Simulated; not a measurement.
**K4HgP2: the band gap up the ladder of functionals**

The task here is to estimate one member of a computed series from the others.

Program: an electronic-structure code. PAW datasets, plane waves. No spin polarisation and no zero-point or thermal motion.

## Starting point

The cell was relaxed beforehand with r2SCAN.

It is trigonal, R-3m (No. 166); conventional cell a = 5.653 Å, c = 27.102 Å, 35.72 Å³ an atom. Around K lie 3 P at 3.37 Å and 3 Hg at 3.61 Å and 3 K at 3.77 Å; around K lie 4 P at 3.22–3.42 Å; around Hg lie 2 P at 2.39 Å; around P lie 1 Hg at 2.39 Å and 7 K at 3.22–3.42 Å.

As a file:

```xyz
7
Lattice="2.8266 1.6320 9.0340 -2.8266 1.6320 9.0340 0.0000 -3.2639 9.0340" Properties=species:S:1:pos:R:3 pbc="T T T"
K     0.0000    0.0000   10.5676
K     0.0000    0.0000   16.5343
K     0.0000    0.0000    5.6135
K     0.0000    0.0000   21.4884
Hg    0.0000    0.0000    0.0000
P     0.0000    0.0000    2.3913
P     0.0000    0.0000   24.7106
```

The first run:

The input, input.yaml:

```yaml
crystal:
  lattice:
    - [2.8266439173, 1.6319636266, 9.0339526624]
    - [-2.8266439173, 1.6319636266, 9.0339526624]
    - [0.0, -3.2639272531, 9.0339526624]
  atoms:
    - { symbol: K, position: [0.3899217285, 0.3899217285, 0.3899217285] }
    - { symbol: K, position: [0.6100782715, 0.6100782715, 0.6100782715] }
    - { symbol: K, position: [0.2071259041, 0.2071259041, 0.2071259041] }
    - { symbol: K, position: [0.7928740959, 0.7928740959, 0.7928740959] }
    - { symbol: Hg, position: [0.0, 0.0, 0.0] }
    - { symbol: P, position: [0.0882320685, 0.0882320685, 0.0882320685] }
    - { symbol: P, position: [0.9117679315, 0.9117679315, 0.9117679315] }
kpoints:
  mp_grid: { grid: [6, 6, 6] }
  band_path:
    path:
      - [[0.0, 0.0, 0.0], [0.5, 0.5, 0.5], [0.8115775828285, 0.1884224171715, 0.5]]
      - [[0.5, -0.1884224171715, 0.1884224171715], [0.5, -7.950474755015e-17, -4.416525108945e-17], [0.0, 0.0, 0.0], [0.3442112085857, -0.3442112085857, -4.456526837743e-35]]
      - [[0.6557887914143, -1.282374194462e-16, 0.3442112085857], [0.5, -1.765150925749e-17, 0.5], [0.0, 0.0, 0.0]]
    npoints: 10
hamiltonian:
  xc: pbe
scf:
  occupations: { method: fermi_dirac, width: 0.02 }
  n_extra_bands: 5
output:
  forces: true
  stress: true
  eigenvalues: true
```

Command:

```sh
$ dft run input.yaml --threads 2 --pin off --max-ram 20275MiB --backend cpu --events-out ev --progress --plain --runs-dir out
```

Steps of the session up to this table: PBE bands along the symmetry lines; r2SCAN; HSE06; PBE+SOC at the same geometry; PBE0.

One table of the session follows, with a row left open; its other results are not shown here.

```
  level  gap (eV)
    PBE      1.00
 r2SCAN      1.30
  HSE06      1.63
PBE+SOC         ?
   PBE0      2.27
```

**Question.** Estimate the row for PBE+SOC.

The run gave: gap (eV): 1.01. In the column «gap (eV)» it lies between PBE (1.00) and r2SCAN (1.30).

Meshes: PBE 6×6×6, r2SCAN 6×6×6, HSE06 4×4×4, PBE+SOC 6×6×6, PBE0 4×4×4

In words: PBE gives the least gap, 1.00 eV, and PBE0 the largest, 2.27 eV. PBE reaches 61 % of the HSE06 value, and r2SCAN 80 %. PBE0 lies 0.64 eV above HSE06, which differs from it by screening the long-range exchange.

Caveats from the session: Warnings in the runs' records: stress exchange threshold loose, stress scf threshold loose.

Timing: 5 timed runs behind this (inputs of 7 atoms) took 10 to 82 s of wall time each (median 15 s), on 2 threads of AMD EPYC 7R13 (Zen 3), plus one NVIDIA H100 GPU for 3 of the runs. Of these: PBE band structure, 10 s on 2 threads; r2SCAN single point, 15 s on 2 threads; PBE0 single point, 60 s on one NVIDIA H100 GPU, with 2 threads; HSE06 single point, 82 s on one NVIDIA H100 GPU, with 2 threads. This isn't a like-for-like benchmark. The hosts were shared with other jobs. The program was a development build.
